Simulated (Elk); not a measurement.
## Au: equation of state with LDA

Crystal: Au.

```
Au
1.0
     1.41131   -2.55593    0.00000
     1.41131    2.55593    0.00000
     0.00000    0.00000    4.89317
Au
2
Cartesian
  1.4113 0.8451 1.2233
  1.4113 -0.8451 3.6699
```

This isn't the form of Au at room conditions, which is fcc.

```yaml
Program: Elk 11.2.3 (patched build)
Task: equation of state
Functional: LDA
Potentials_or_basis: APW+lo converged
rgkmax: 10
k_mesh: 11 × 11 × 6
Occupations: fermi-dirac, width 0.05 eV
Spin: no spin polarisation
```

```
Equilibrium volume                        : 16.63 Å³/atom (rough: see the caveat)
Bulk modulus at fixed shape and positions : 192 GPa (rough)
```

Energy against volume, from the lowest point:
```csv
volume (Å³/atom),energy (meV/atom)
16.592,0.00
16.945,3.40
17.298,14.71
17.651,32.77
18.004,56.80
18.357,85.89
18.710,119.30
```

All runs of the series together: 24 min on 2 threads of Intel(R) Xeon(R) 6975P-C (Granite Rapids) (shared host).

Caveat: the minimum lies near or beyond the end of the volumes run; the cell was scaled at fixed shape and fractional positions, which overstates the stiffness of a crystal with free parameters, most of all of layers and chains. The run has no spin-orbit coupling, so splittings on Au are missing.
